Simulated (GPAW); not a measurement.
# Yb (Fm-3m) in GPAW: equation of state

How stiff is Yb in PBE, and what volume does it want? The cell is scaled to several volumes.

Everything below comes from runs of GPAW 26.7.0. Logs are shortened: lines on timing, memory, paths and dates and some standing lists are left out, and cuts for length are marked. The log counts tension as positive stress, the text compression.

## 1. The structure

It takes space group Fm-3m (No. 225, cubic). Conventional cell: a = 5.486 Å, b = 5.486 Å, c = 5.486 Å, α = 90.00°, β = 90.00°, γ = 90.00°. Yb (site symmetry m-3m) is surrounded by 12 Yb at 3.88 Å.

## 2. Equation of state, PBE, collinear spin, ferromagnetic start

File run.py:

```python
from ase import Atoms
from ase.eos import EquationOfState
from ase.io import Trajectory
from ase.units import GPa
from gpaw import GPAW, PW

atoms = Atoms(['Yb'],
              cell=[[0.0, 2.7431, 2.7431],
                    [2.7431, 0.0, 2.7431],
                    [2.7431, 2.7431, 0.0]],
              scaled_positions=[[0.0, 0.0, 0.0]],
              pbc=True)
atoms.set_initial_magnetic_moments([1.0])

traj = Trajectory('eos.traj', 'w')
volumes, energies = [], []
for x in [0.94, 0.96, 0.98, 1.0, 1.02, 1.04, 1.06]:
    a = atoms.copy()
    a.set_cell(atoms.cell * x**(1 / 3), scale_atoms=True)
    calc = GPAW(mode=PW(800),
                xc='PBE',
                kpts={'size': (8, 8, 8), 'gamma': True},
                occupations={'name': 'fermi-dirac', 'width': 0.05},
                nbands=24,
                convergence={'density': 1e-05, 'energy': 1e-05},
                maxiter=150,
                txt=f'eos-{x:.2f}.txt')
    a.calc = calc
    energies.append(a.get_potential_energy(force_consistent=True))
    volumes.append(a.get_volume())
    p = -a.get_stress()[:3].mean() / GPa
    calc.write(f'eos-{x:.2f}.gpw')
    traj.write(a)
    print(f'{x:.2f} {volumes[-1]:10.4f} A^3 {energies[-1]:14.6f} eV {p:9.3f} GPa', flush=True)

v0, e0, B = EquationOfState(volumes, energies, eos='birchmurnaghan').fit()
print(f'V0 = {v0:.4f} A^3, E0 = {e0:.6f} eV, B0 = {B / GPa:.2f} GPa')
```

Potentials or basis: GPAW PAW data sets (gpaw-data 1.2.1), pw.

Started as:

```console
OMP_NUM_THREADS=1 python run.py
```

Log:

```text
__  _  _
 | _ |_)|_||  |
 |__||  | ||/\| - 26.7.0

Input parameters:
  mode=PW(ecut=800.0),
  convergence={'density': 1e-05, 'energy': 1e-05},
  kpts=MonkhorstPack(size=(8, 8, 8), gamma=True),
  maxiter=150,
  nbands=24,
  occupations=Occupations(name='fermi-dirac', width=0.05),
  xc=XC(name='PBE')

Diagonalizing LCAO Hamiltonian
Converting LCAO to pw mode

       Yb

Atoms  # Å, Bohr magnetons
|   | symbol |        x |        y |        z |    initial magnetic moments |
|---|--------|----------|----------|----------|-----------------------------|
| 0 |     Yb | 0.000000 | 0.000000 | 0.000000 | ( 0.0000,  0.0000,  1.0000) |

Unit cell  # Å
| periodic |        x |        y |        z |  lengths |    angles |
|----------|----------|----------|----------|----------|-----------|
|      yes | 0.000000 | 2.687103 | 2.687103 | 3.800137 | 60.000000 |
|      yes | 2.687103 | 0.000000 | 2.687103 | 3.800137 | 60.000000 |
|      yes | 2.687103 | 2.687103 | 0.000000 | 3.800137 | 60.000000 |

Number of symmetries: 48
Symmetry operations  # r_c * U_cc + t_c -> r_c
|    | kind |            matrix            |
|----|------|------------------------------|
|  0 |  σ   |  1, 0, 0,  1, 0,-1,  1,-1, 0 |
|  1 |  C2  |  1, 0, 0,  1,-1, 0,  1, 0,-1 |
|  2 |  E   |  1, 0, 0,  0, 1, 0,  0, 0, 1 |
|  3 |  σ   |  1, 0, 0,  0, 0, 1,  0, 1, 0 |
|  4 |  C4  |  1, 0,-1,  1, 0, 0,  1,-1, 0 |
|  5 |  S6  |  1, 0,-1,  1,-1, 0,  1, 0, 0 |
|  6 |  σ   |  1, 0,-1,  0, 1,-1,  0, 0,-1 |
|  7 |  C3  |  1, 0,-1,  0, 0,-1,  0, 1,-1 |
|  8 |  S6  |  1,-1, 0,  1, 0, 0,  1, 0,-1 |
|  9 |  C4  |  1,-1, 0,  1, 0,-1,  1, 0, 0 |
| 10 |  C3  |  1,-1, 0,  0,-1, 1,  0,-1, 0 |
| 11 |  σ   |  1,-1, 0,  0,-1, 0,  0,-1, 1 |
| 12 |  σ   |  0, 1, 0,  1, 0, 0,  0, 0, 1 |
| 13 |  C4  |  0, 1, 0,  0, 1,-1, -1, 1, 0 |
| 14 |  C3  |  0, 1, 0,  0, 0, 1,  1, 0, 0 |
| 15 |  S6  |  0, 1, 0, -1, 1, 0,  0, 1,-1 |
| 16 |  C2  |  0, 1,-1,  1, 0,-1,  0, 0,-1 |
| 17 |  σ   |  0, 1,-1,  0, 1, 0, -1, 1, 0 |
| 18 |  S4  |  0, 1,-1,  0, 0,-1,  1, 0,-1 |
| 19 |  C4  |  0, 1,-1, -1, 1, 0,  0, 1, 0 |
| 20 |  C3  |  0, 0, 1,  1, 0, 0,  0, 1, 0 |
| 21 |  σ   |  0, 0, 1,  0, 1, 0,  1, 0, 0 |
| 22 |  S6  |  0, 0, 1,  0,-1, 1, -1, 0, 1 |
| 23 |  C4  |  0, 0, 1, -1, 0, 1,  0,-1, 1 |
| 24 |  S4  |  0, 0,-1,  1, 0,-1,  0, 1,-1 |
| 25 |  C3  |  0, 0,-1,  0, 1,-1,  1, 0,-1 |
| 26 |  C2  |  0, 0,-1,  0,-1, 0, -1, 0, 0 |
| 27 |  S6  |  0, 0,-1, -1, 0, 0,  0,-1, 0 |
| 28 |  S4  |  0,-1, 1,  1,-1, 0,  0,-1, 0 |
| 29 |  C4  |  0,-1, 1,  0, 0, 1, -1, 0, 1 |
| 30 |  C2  |  0,-1, 1,  0,-1, 0,  1,-1, 0 |
| 31 |  σ   |  0,-1, 1, -1, 0, 1,  0, 0, 1 |
| 32 |  C3  |  0,-1, 0,  1,-1, 0,  0,-1, 1 |
| 33 |  S6  |  0,-1, 0,  0, 0,-1, -1, 0, 0 |
| 34 |  S4  |  0,-1, 0,  0,-1, 1,  1,-1, 0 |
| 35 |  C2  |  0,-1, 0, -1, 0, 0,  0, 0,-1 |
| 36 |  C2  | -1, 1, 0,  0, 1, 0,  0, 1,-1 |
| 37 |  S6  | -1, 1, 0,  0, 1,-1,  0, 1, 0 |
| 38 |  S4  | -1, 1, 0, -1, 0, 1, -1, 0, 0 |
| 39 |  C3  | -1, 1, 0, -1, 0, 0, -1, 0, 1 |
| 40 |  S6  | -1, 0, 1,  0, 0, 1,  0,-1, 1 |
| 41 |  C2  | -1, 0, 1,  0,-1, 1,  0, 0, 1 |
| 42 |  C3  | -1, 0, 1, -1, 1, 0, -1, 0, 0 |
| 43 |  S4  | -1, 0, 1, -1, 0, 0, -1, 1, 0 |
| 44 |  C2  | -1, 0, 0,  0, 0,-1,  0,-1, 0 |
| 45 |  i   | -1, 0, 0,  0,-1, 0,  0, 0,-1 |
| 46 |  σ   | -1, 0, 0, -1, 1, 0, -1, 0, 1 |
| 47 |  C2  | -1, 0, 0, -1, 0, 1, -1, 1, 0 |

BZ-sampling:
  Number of BZ points: 512
  Number of IBZ points: 29

  Monkhorst-Pack size: [8, 8, 8]
  Monkhorst-Pack shift: [0.0625, 0.0625, 0.0625]

K-points  # in reciprocal-cell coordinates
|     |                                coordinates |     weight |
|-----|--------------------------------------------|------------|
|   0 | (  0.00000000,   0.00000000,   0.00000000) | 0.00195312 |
|   1 | (  0.12500000,   0.12500000,   0.00000000) | 0.01171875 |
|   2 | (  0.12500000,   0.12500000,   0.12500000) | 0.01562500 |
|   3 | (  0.25000000,   0.12500000,   0.12500000) | 0.02343750 |
|   4 | (  0.25000000,   0.25000000,   0.00000000) | 0.01171875 |
|   5 | (  0.25000000,   0.25000000,   0.12500000) | 0.04687500 |
|   6 | (  0.25000000,   0.25000000,   0.25000000) | 0.01562500 |
|   7 | (  0.37500000,   0.25000000,  -0.37500000) | 0.04687500 |
|   8 | (  0.37500000,   0.25000000,   0.12500000) | 0.04687500 |
|   9 | (  0.37500000,   0.25000000,   0.25000000) | 0.04687500 |
| ... |                                            |            |
|  28 | (  0.50000000,   0.50000000,   0.50000000) | 0.00781250 |

Plane wave coefficients: 2012
Cutoff: 800.0 eV

Spin-components: 2 (collinear spins)
Bands:           24
Projectors:      8
Spin-degeneracy: 1
Datatype:        complex128

Density:
  Valence electrons: 24.0
  Components: 2
  Grid points: [25 25 25]
  Charge: 0.0  # |e|

Potential:
  Grid points: [25 25 25]

species:
  Yb:
    name:    Ytterbium
    Z:       70.0
    valence: 24
    core:    46
    charge:  0.0  # [|e|]
    compensation charges:
      type: gauss
      rc: 0.35  # [Å]
      lmax: 2
    cutoffs:
      filter: 1.17  # [Å]
      core: 1.64  # [Å]
    projectors
    | kind |    occ | energy [eV] | rcut [Å] |
    |------|--------|-------------|----------|
    |   5s |  2.000 |     -54.928 |    1.164 |
    |   6s |  2.000 |      -3.920 |    1.164 |
    |   5p |  6.000 |     -27.426 |    1.164 |
    |   6p |  0.000 |      -1.107 |    1.164 |
    |   5d |  0.000 |      -0.667 |    1.164 |
    |   4f | 14.000 |      -3.009 |    1.164 |
    |    d |        |      26.544 |    1.164 |
    |    f |        |      24.202 |    1.164 |

    Using partial waves for Yb as LCAO basis

Reference energy: -382585.272641  # eV

eigensolver:
  PPCG
  Converge bands: occupied
  niter=2

density mixing:
  MSR1-Mixer
  Pratt-step length: 0.05
  Maximum mixing coefficient: 0.75
  Old densities: 10
  SVD Regularization: 0.005
  Good broyden scale: 1.0
  Trust region scale: 1.0
  Backstep threshold: 4.0
  History deletion threshold: 6.0
  Fourier metric: weight=20.0, sigma=0.015

occupation numbers:
  Fermi-Dirac:
    width: 0.0500  # eV

poisson solver:
  ecut: 6400.0  # eV

xc functional:
  name: PBE with 2 nearest neighbor stencil

convergence criteria:
- Maximum integral of absolute [dens]ity change: 1e-05 electrons / valence electron
- Maximum [total energy] change in last 3 cyles: 1e-05 eV / valence electron
- Maximum integral of absolute [eigenst]ate change: 4e-08 eV^2 / valence electron
maximum number of iterations: 150

SCF iterations
|iter     | |      energy | eigst |  dens |  magmom |
|---------|-|-------------|-------|-------|---------|
|iter:   1| |   -6.423357 | -0.01 |       |  +0.8338|
|iter:   2| |   -4.932636 | -1.98 | -0.93 |  +0.7964|
|iter:   3| |   -7.023160 | -0.23 | -0.98 |  +0.3684|
|iter:   4| |   -1.889579 | -0.56 | -0.44 |  +0.5827|
|iter:   5| |   -1.476986 | -2.11 | -1.20 |  +0.4341|
|iter:   6| |   -1.351842 | -2.61 | -1.35 |  +0.2102|
|iter:   7| |   -1.239291 | -2.52 | -1.54 |  +0.1251|
|iter:   8| |   -1.218696 | -2.57 | -1.82 |  -0.0036|
|iter:   9| |   -1.222093 | -2.99 | -1.94 |  +0.0594|
|iter:  10| |   -1.218593 | -2.99 | -2.11 |  -0.0102|
|iter:  11| |   -1.230053 | -2.80 | -1.97 |  -0.0158|
|iter:  12| |   -1.215250 | -3.23 | -1.99 |  +0.0124|
|iter:  13| |   -1.216162 | -5.01 | -2.74 |  +0.0030|
|iter:  14| |   -1.215846 | -6.00 | -3.31 |  -0.0004|
|iter:  15| |   -1.215948 | -6.91 | -3.67 |  -0.0007|
|iter:  16| |   -1.215949c| -8.55c| -4.57 |  -0.0004|
|iter:  17| |   -1.215949c| -8.31c| -4.85 |  -0.0002|
|iter:  18| |   -1.215953c| -7.69c| -5.05c|  -0.0001|

Converged in 18 steps
Energy contributions relative to reference atoms: (reference = -382585.272641)

Energy contributions:
  Kinetic:         -25.692927
  Coulomb:          24.492130
  Zero:              0.242975
  External:          0.000000
  Xc:               -0.252041
  Entropy:          -0.012178
  Spinorbit:         0.000000
  ----------------------------
  Free energy:      -1.222042
  Extrapolated:     -1.215953

dipole moment: (-24.681323, -24.681323, -24.681323)  # |e|*Ang

Total magnetic moment: (0.000000, 0.000000, -0.000084)

Local magnetic moments
|        x |        y |        z |
|----------|----------|----------|
| 0.000000 | 0.000000 | 0.000010 |  # Yb   0

Fermi level: 5.831
Eigenvalues  # (at kpt = [0.000, 0.000, 0.000])
| band index |      eig [eV] | occ [0-1] |      eig [eV] | occ [0-1] |
|------------|---------------|-----------|---------------|-----------|
|          0 |       -45.852 |     1.000 |       -45.852 |     1.000 |
|        ... |               |           |               |           |
|          4 |         0.790 |     1.000 |         0.789 |     1.000 |
|          5 |         5.349 |     1.000 |         5.349 |     1.000 |
|          6 |         5.442 |     1.000 |         5.442 |     1.000 |
|          7 |         5.442 |     1.000 |         5.442 |     1.000 |
|          8 |         5.442 |     1.000 |         5.442 |     1.000 |
|          9 |         5.548 |     0.996 |         5.548 |     0.996 |
[... 8 lines left out ...]
|         18 |        17.534 |     0.000 |        17.534 |     0.000 |
|         19 |        17.534 |     0.000 |        17.534 |     0.000 |
|        ... |               |           |               |           |
|         23 |        24.962 |     0.000 |        24.963 |     0.000 |

No gap
No difference between direct/indirect transitions

Stress tensor  # eV/Ang^3
|        x |        y |        z |
|----------|----------|----------|
| 0.008019 | 0.000000 | 0.000000 |
| 0.000000 | 0.008019 | 0.000000 |
| 0.000000 | 0.000000 | 0.008019 |

# Writing to eos-0.94.gpw (mode='')
```

Run time: 6.5 min. Hardware: 1 thread of AMD EPYC 9R45 (Zen 5), shared host; peak memory 0.51 GiB.

What came out:

```
Equilibrium volume : 36.08 Å³/atom (rough: see the caveat)
Bulk modulus       : 19.2 GPa (rough)
```

Energy against volume, from the lowest point:
| volume (Å³/atom) | energy (meV/atom) |
| --- | --- |
| 38.805 | 0.00 |
| 39.630 | 7.00 |
| 40.456 | 15.51 |
| 41.281 | 25.24 |
| 42.107 | 36.13 |
| 42.933 | 48.04 |
| 43.758 | 60.91 |

Caveat: one-centre terms of the f shell are cut off; the minimum lies near or beyond the end of the volumes run; spin-orbit coupling is left out, which moves the levels of the heavy elements. The state reached can hang on the start; a lower one may exist.
